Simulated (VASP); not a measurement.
Crystal: PdS.

```
Pd S
1.0
     6.42870    0.00000    0.00000
     0.00000    6.42870    0.00000
     0.00000    0.00000    6.60820
Pd S
8 8
Direct
  0.47500 0.25000 0.00000
  0.75000 0.47500 0.50000
  0.52500 0.75000 0.00000
  0.25000 0.52500 0.50000
  0.00000 0.00000 0.25000
  0.00000 0.00000 0.75000
  0.00000 0.50000 0.00000
  0.50000 0.00000 0.50000
  0.20000 0.32000 0.22000
  0.68000 0.20000 0.72000
  0.80000 0.68000 0.22000
  0.32000 0.80000 0.72000
  0.80000 0.68000 0.78000
  0.32000 0.80000 0.28000
  0.20000 0.32000 0.78000
  0.68000 0.20000 0.28000
```

- Program: VASP 6.6.1
- Task: relaxation of cell and atoms
- Functional: LDA
- Potentials or basis: VASP PAW LDA potentials, release 64 (Pd, S)
- Cutoff: 600 eV
- k mesh: 6 × 6 × 6
- Occupations: methfessel-paxton, width 0.1 eV
- Spin: no spin polarisation

At the start: pressure -2.9 GPa; volume 17.07 Å³/atom.

Task: Where does the relaxation end?

Result: Over 11 steps the energy falls by 53.9 meV/atom and the volume is 16.47 Å³/atom (-3.5 %); space group P4_2/m (No. 84, to 0.05 Å).

The path:
| step | energy change (eV) | largest force (eV/Å) | pressure (GPa) | volume (Å³) |
| --- | --- | --- | --- | --- |
| 1 | 0.0000 | 1.5097 | -2.90 | 273.10 |
| 2 | -0.7529 | 0.4943 | 1.94 | 261.03 |
| 3 | -0.7548 | 0.4412 | 2.29 | 260.38 |
| 4 | -0.7972 | 0.2165 | -2.23 | 267.24 |
| 5 | -0.8246 | 0.1188 | -0.57 | 264.55 |
| 6 | -0.8540 | 0.0927 | -0.14 | 263.68 |
| 7 | -0.8582 | 0.1383 | 0.10 | 263.21 |
| 8 | -0.8618 | 0.0167 | 0.02 | 263.49 |
| 9 | -0.8618 | 0.0184 | 0.00 | 263.50 |
| 10 | -0.8618 | 0.0174 | 0.00 | 263.50 |
| 11 | -0.8619 | 0.0099 | 0.00 | 263.50 |

Final structure:
```yaml
crystal:
  lattice:
    - [6.35101, 0.00000, 0.00000]
    - [0.00000, 6.35101, 0.00000]
    - [0.00000, 0.00000, 6.53279]
  atoms:
    - { symbol: Pd, position: [0.47200, 0.25856, 0.00000] }
    - { symbol: Pd, position: [0.74144, 0.47200, 0.50000] }
    - { symbol: Pd, position: [0.52800, 0.74144, 0.00000] }
    - { symbol: Pd, position: [0.25856, 0.52800, 0.50000] }
    - { symbol: Pd, position: [0.00000, 0.00000, 0.25000] }
    - { symbol: Pd, position: [0.00000, 0.00000, 0.75000] }
    - { symbol: Pd, position: [0.00000, 0.50000, 0.00000] }
    - { symbol: Pd, position: [0.50000, 0.00000, 0.50000] }
    - { symbol: S, position: [0.19509, 0.30641, 0.22780] }
    - { symbol: S, position: [0.69359, 0.19509, 0.72780] }
    - { symbol: S, position: [0.80490, 0.69359, 0.22780] }
    - { symbol: S, position: [0.30641, 0.80490, 0.72780] }
    - { symbol: S, position: [0.80490, 0.69359, 0.77220] }
    - { symbol: S, position: [0.30641, 0.80490, 0.27220] }
    - { symbol: S, position: [0.19509, 0.30641, 0.77220] }
    - { symbol: S, position: [0.69359, 0.19509, 0.27220] }
```

Time and hardware: the LDA cell relaxation behind this (16 atoms in its input) took 29 min of wall time on 8 MPI ranks of Intel Xeon Platinum 8259CL (Skylake/Cascade Lake). The command was `mpirun -np 8 vasp_std > vasp.out`. The host was shared with other jobs, which can slow a run.
